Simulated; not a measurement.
# Debugging a calculation of Sc₂Al

Intended: Sc₂Al, PBE, plane waves and PAW. The input:

```yaml
crystal:
  lattice:
    - [9.2456992661, -1.0e-10, 0.0]
    - [-4.622849633, 8.0070104402, 0.0]
    - [0.0, 0.0, 11.6434020564]
  atoms:
    - { symbol: Sc, position: [0.0, 0.0, 0.0] }
    - { symbol: Sc, position: [0.0, 0.0, 0.5] }
    - { symbol: Sc, position: [0.3333333333, 0.6666666667, 0.75] }
    - { symbol: Sc, position: [0.6666666667, 0.3333333333, 0.25] }
    - { symbol: Al, position: [0.3333333333, 0.6666666667, 0.25] }
    - { symbol: Al, position: [0.6666666667, 0.3333333333, 0.75] }
basis:
  ecutwfc: 420
kpoints:
  mp_grid: { grid: [3, 3, 2] }
hamiltonian:
  xc: pbe
scf:
  occupations: { method: gaussian, width: 0.1 }
  max_iter: 98
output:
  forces: true
  stress: true
  eigenvalues: true
```

Command:

```bash
dft run input.yaml --threads 1 --pin off --max-ram 2560MiB --backend cpu --events-out ev --progress --plain --runs-dir out
```

From the log (HF is the Harris–Foulkes energy, dr2 the density residual in eV):

```text
band count auto-derived: 44, from the close of a first SCF at 31 (N_el = 50.0; filled up to band 25; 31 by the electrons, moments and atoms)
Pseudopotential: Sc, paw, valence charge 11, recommended cutoff 420 eV (normal)
Pseudopotential: Al, paw, valence charge 3, recommended cutoff 420 eV (normal)
Crystal: 6 atoms, lattice volume = 861.966 Å³
Basis set: ecut = 420 eV, 16803 PW (Γ), exchange–correlation on 128×128×160 points (8 copies of the dense FFT grid, shifted against one another)
Bands: 31, of which v1, the nominal top of the filled ones, is band 25 counted from 1 (24 counted from 0)
Symmetry: 24 space group operations
Space group: P63/mmc (ITA 194), of the structure as read, at distance tolerance 9.5e-5 Å
k-points: 6 of 18
Initial density: superposition of atomic densities, corrected by the library's trained network
SCF iter   1: HF=-9595.533627 eV  Δρ=1.04e-2  dr2=3.36e0
SCF iter   2: HF=-9595.414532 eV  Δρ=8.08e-3  dr2=1.14e0
SCF iter   3: HF=-9595.491515 eV  Δρ=1.03e-2  dr2=1.68e0
SCF iter   4: HF=-9595.436119 eV  Δρ=3.65e-3  dr2=2.36e-1
   ...
iteration 46: the SCF's residuals had fallen too slowly under its mixing. It goes on by minimising its free energy, and can end on another state than longer mixing would; under `scf.algorithm: density_mixing` no SCF does so, but by `scf.convergence.dm_fallback`
SCF iter  49: HF=-9595.478199 eV  Δρ=2.43e-6  dr2=4.62e-8
SCF iter  50: F=-9595.478199 eV  HF=-9595.478199 eV  Δρ=8.59e-7  dr2=5.79e-9
SCF iter  51: F=-9595.478199 eV  HF=-9595.478199 eV  Δρ=8.77e-7  dr2=5.58e-9
SCF 1, on 31 bands, converged in 51 iterations: F = -9595.478199 eV; the run's SCF on all bands comes behind
The result of the SCF on 31 bands, without a stress, told ahead of the SCF on all bands, whose result is the run's:
SCF converged after 51 iterations
Stability not told: the SCF's own minimisation came to no verdict on its close, and a probe of this close did not settle it; the lowest value that the minimisation read is 6.9e-1 (residual 1.3e-6): no lower mode is shown, and none is ruled out
Free energy (F): -9595.478199 eV
E sigma→0 (E₀):  -9595.327160 eV
Entropy (-TS):   -0.302079 eV (-50.347 meV/atom)
Fermi energy:    -0.969781 eV
--- Forces (eV/Å), atoms counted from 1 ---
  atom   1  Sc     0.00000000     0.00000000    -0.00000000
  atom   2  Sc     0.00000000    -0.00000000     0.00000000
  atom   3  Sc     0.00000000     0.00000000     0.00000000
  atom   4  Sc    -0.00000000    -0.00000000     0.00000000
  atom   5  Al     0.00000000    -0.00000000     0.00000000
  atom   6  Al    -0.00000000     0.00000000     0.00000000
```

Problem. The run finished without an error. What is wrong all the same?

Solution. The fault is lattice vectors in bohr read as angstrom. Every length is 1.89 times too long, so the atoms are nearly free. The cure is the vectors in angstrom.

The change to the input (which also takes the mesh and iteration limit of the reference run):

```diff
 crystal:
   lattice:
-    - [9.2456992661, -1.0e-10, 0.0]
-    - [-4.622849633, 8.0070104402, 0.0]
-    - [0.0, 0.0, 11.6434020564]
+    - [4.8926114005, 0.0, 0.0]
+    - [-2.4463057002, 4.2371257637, 0.0]
+    - [0.0, 0.0, 6.16142057]
 kpoints:
-  mp_grid: { grid: [3, 3, 2] }
+  mp_grid: { grid: [12, 12, 6] }
 scf:
-  max_iter: 98
```

The mended run converges, with a pressure of 0.17 GPa, no gap. The faulty run's energy lay 4.17 eV per atom higher.

The mended run took 19 s on 1 thread of Arm Neoverse V2 (shared host), peak memory 0.49 GiB.